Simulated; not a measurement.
**CuCl2: the effect of functional**

The system is CuCl2.

```
CELL_PARAMETERS angstrom
-2.28453 2.28453 6.95018
2.28453 -2.28453 6.95018
2.28453 2.28453 -6.95018
ATOMIC_POSITIONS crystal
Cu 0.00000 0.00000 0.00000
Cl 0.00000 0.50000 0.50000
Cl 0.50000 0.00000 0.50000
```

Measurements of this composition are mostly on another form, of space group No. 12.

The cell isn't the ideal one: volume scaled by 1.04.

Alike in all runs:

```yaml
Program: an electronic-structure code
Task: single point
Potentials_or_basis: built-in PAW
k_mesh: 8 × 8 × 8
Occupations: fermi-dirac, width 0.05 eV
Spin: no spin polarisation
```

| functional | cutoff | pressure (GPa) |
| --- | --- | --- |
| LDA | 420 eV (not typed: the program's choice for these potentials) | ? |
| PBEsol | 420 eV (not typed: the program's choice for these potentials) | -1.6 |
| r2SCAN | 500 eV (not typed: the program's choice for these potentials) | -1.1 |

**Question.** What does the run with functional LDA give?

**Answer.** Pressure -2.6 GPa.

Caveats: an odd number of electrons without spin polarisation forces a metal; a magnetic or distorted state may lie lower; the run has no spin polarisation; the PAW data sets come from PBE, with cores solved anew for the run's functional, which leaves a small shift of forces and pressure.

Wall-clock times with 3 atoms in the input: LDA single point, 7.9 s; PBEsol single point, 8 s; r2SCAN single point, 30 s. They ran on one thread of Intel Xeon at 2.3 GHz. Launch command: `dft run input.yaml --threads 1 --pin off --max-ram 3584MiB --backend cpu --events-out ev --progress --plain --runs-dir out`. Each time covers all that its run computed. The hosts were shared with other jobs. The program was a development build.
